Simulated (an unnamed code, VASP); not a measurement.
# HCl in VASP and in the unnamed code

```xyz
2
Lattice="-1.9644 1.9706 2.6282 1.9644 -1.9706 2.6282 1.9644 1.9706 -2.6282" Properties=species:S:1:pos:R:3 pbc="T T T"
H     0.0000    0.0000    3.7341
Cl    0.0000    0.0000    5.0334
```

Alike in both runs: functional PBEsol; k mesh 8 × 8 × 8; occupations gaussian, width 0.02 eV; no spin polarisation.

The unnamed code relaxed the structure, and its values are those at the end. VASP's run is a single point on that final structure, the one shown.

|  | VASP | unnamed code |
| --- | --- | --- |
| version | VASP 6.6.1 | unnamed code |
| potentials or method | VASP PAW PBE potentials, release 64 (H, Cl) | scalar-relativistic, plane waves, PAW |
| plane-wave cutoff (eV) | 520 | 420 |
| valence electrons in the cell | 8 | 8 |

The unnamed code gave:

```
gap on the k mesh at the Fermi level (eV) : 5.06
least direct gap on the mesh (eV)         : 5.06
pressure (GPa)                            : 0.0
rms of the force components (eV/Å)        : 0.002
```

**Question.** Which values does VASP return?

**Answer.** gap on the k mesh at the Fermi level (eV): 5.09; least direct gap on the mesh (eV): 5.09; pressure (GPa): -0.3; rms of the force components (eV/Å): 0.059.

Caveats: the PAW data sets were made with another functional, which shifts forces and pressure a little (VASP). Expect the measured gap to be larger: semilocal functionals such as PBEsol lack the derivative discontinuity. A k mesh can miss the band edges.
